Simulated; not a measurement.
# YS: strong compression

An exercise on one series of results from a longer session: the logs are not shown, and one member is left open.

Method: DFT, PBE, PAW with the program's default frozen-core files, scalar-relativistic.

1 further run of the same task is left out (it didn't finish).

**Starting point**

It takes space group Fm-3m (No. 225, cubic). The conventional cell has a = 5.525 Å, b = 5.525 Å, c = 5.525 Å, α = 90.00°, β = 90.00°, γ = 90.00°. Y (site symmetry m-3m) is surrounded by 6 S at 2.76 Å. S (site symmetry m-3m) has 6 Y at 2.76 Å as nearest neighbours.

Structure file:

```
CELL_PARAMETERS angstrom
0.00000 2.76250 2.76250
2.76250 0.00000 2.76250
2.76250 2.76250 0.00000
ATOMIC_POSITIONS crystal
Y 0.50000 0.50000 0.50000
S 0.00000 0.00000 0.00000
```

Whether this phase is the stable one at these pressures isn't tested.

Atoms are numbered in the order of the input: Y1, S2.

The first run:

Contents of input.yaml:

```yaml
crystal:
  lattice:
    - [0.0, 2.7624959638, 2.7624959638]
    - [2.7624959638, 0.0, 2.7624959638]
    - [2.7624959638, 2.7624959638, 0.0]
  atoms:
    - { symbol: "Y", position: [0.5, 0.5, 0.5] }
    - { symbol: S, position: [0.0, 0.0, 0.0] }
kpoints:
  mp_grid: { grid: [11, 11, 11] }
scf:
  occupations: { method: fermi_dirac, width: 0.05 }
hamiltonian:
  xc: pbe
  pseudopotentials: { kind: paw }
output:
  forces: true
  stress: true
  write_density: true
  write_potential: true
  elf: true
  volumetric_format: npy
relax:
  f_tol: 0.01
  max_steps: 30
```

The run is started by

```console
> dft run input.yaml --threads 1 --pin off --max-ram 2048MiB --backend cpu --events-out ev --progress --plain --runs-dir out
```

Steps of the session up to this table: Atoms relaxed at the given volume, PAW; Volume scaled by 1, PAW; Atoms relaxed at 0.85 of the volume, PAW; Volume scaled by 0.85, PAW; Atoms relaxed at 0.75 of the volume, PAW; Volume scaled by 0.75, PAW; Atoms relaxed at 0.55 of the volume, PAW; Volume scaled by 0.55, PAW.

One of the session's tables, all rows but one given; the rest of the session is left out.

| method | volume over the first | volume (Å³/atom) | pressure (GPa) |
| --- | --- | --- | --- |
| PAW | 1 | 21.082 | 0.26 |
| PAW | 0.85 | 17.919 | 22.16 |
| PAW | 0.75 | ? | ? |
| PAW | 0.55 | 11.595 | 197.93 |

Estimate the missing values for PAW, 0.75.

**Answer.** volume (Å³/atom): 15.811; pressure (GPa): 50.78. In the column «volume (Å³/atom)» it lies between PAW, 0.55 (11.595) and PAW, 0.85 (17.919).

Caveats from the session: Warnings in the runs' records: stress scf threshold loose, gradients without spin orbit.

Run times: 8 timed runs behind this (inputs of 2 atoms) took 1.4 to 4.7 s of wall time each (median 3.3 s), on one thread of Arm Neoverse V1. The hosts were shared, so the times are rough. The program was a development build.
